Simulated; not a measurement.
## From a trial cell to the properties of EuAl2Si2

**What was measured.** A measured cell of trigonal EuAl2Si2 (space group P-3m1) at 293 K, from the Crystallography Open Database (2000), has a, c = 4.181, 7.259 Å and 21.98 Å³/atom.

Computed with an electronic-structure code (plane waves, PAW, 420 eV cutoff): PBE+U (U_eff = 6 eV on Eu 4f), scalar-relativistic, collinear spin, Γ-centred 8×8×4 mesh, 0.05 eV Gaussian smearing; PAW files: the program's generated set soft_2.

The chain of runs began from a measured cell (COD), expanded in volume.

The start, 1 % over the database's volume:

```
Eu Al Si
1.0
     4.19489    0.00000    0.00000
    -2.09744    3.63288    0.00000
     0.00000    0.00000    7.28312
Eu Al Si
1 2 2
Direct
  0.00000 0.00000 0.00000
  0.33333 0.66667 0.62980
  0.66667 0.33333 0.37020
  0.33333 0.66667 0.26170
  0.66667 0.33333 0.73830
```

Moments typed, the run going on from the state of an earlier one (μB, in the order of the atoms): 7.0, 0.0, 0.0, 0.0, 0.0.

The runs in order:

```
run  level  k-mesh                                   kind  V (Å³/atom)  P (GPa)  E − E(final) (meV/atom)  gap on the mesh (eV)  largest moment (μB)
  1  PBE+U   6×6×4                             fixed cell        22.20     -0.9                        –                 metal                 6.87
  2  PBE+U   6×6×4  shape and atoms relaxed, volume fixed        22.20     -0.3                        –                 metal                 6.88
  3  PBE+U   6×6×4  shape and atoms relaxed, volume fixed        22.11     -0.1                        –                 metal                 6.88
  4  PBE+U   8×8×4  shape and atoms relaxed, volume fixed        22.11     -0.1                      0.0                 metal                 6.88
  5  PBE+U   8×8×4  shape and atoms relaxed, volume fixed        22.02      0.1                      0.0                 metal                 6.88
  6  PBE+U   8×8×4  shape and atoms relaxed, volume fixed        22.06      0.0                      0.0                 metal                 6.88
```

The cell is relaxed to zero pressure at this level.

The final structure (symmetry read at 0.01 Å). It takes space group P-3m1 (No. 164, trigonal). Conventional cell: a = 4.200 Å, b = 4.200 Å, c = 7.221 Å, α = 90.00°, β = 90.00°, γ = 120.00°. Eu (site symmetry -3m) is surrounded by 6 Si at 3.11 Å. Around Al (site symmetry 3m) lie 4 Si at 2.53 to 2.60 Å. Around Si (site symmetry 3m) lie 4 Al at 2.53 to 2.60 Å. (Neighbours are counted to 15 % beyond the shortest distance.)

- Of 4 converged starts of the open shells, 4 reached the lowest state found.
- Among 3 magnetic starts the lowest energy, to 0.5 meV/atom, came from: ferromagnetic; small parallel starting moments. The next state (no spin polarisation) lies 1648.4 meV/atom higher.
- At the final geometry the gap, band path included, is zero (metallic) and the site spin moments are Eu 6.88 μB.
- The equation of state gives B0 = 57 GPa and B0′ = 4.0.
- The runs in the table took roughly 4 core-minutes.

**Comparison.** The computed cell (4.200, 7.221 Å, 22.06 Å³/atom) differs from the database's by +0.4 % in volume, about +0.1 % in length. The axes miss by +0.4 %, −0.5 %, so errors cancel in the volume. 

No spin–orbit coupling, a notable omission for heavy elements. The run wasn't fully tested for a lower electronic state. Site moments are of spin, integrated over atomic spheres. Only parallel moments were tried, so the real magnetic order may be another.
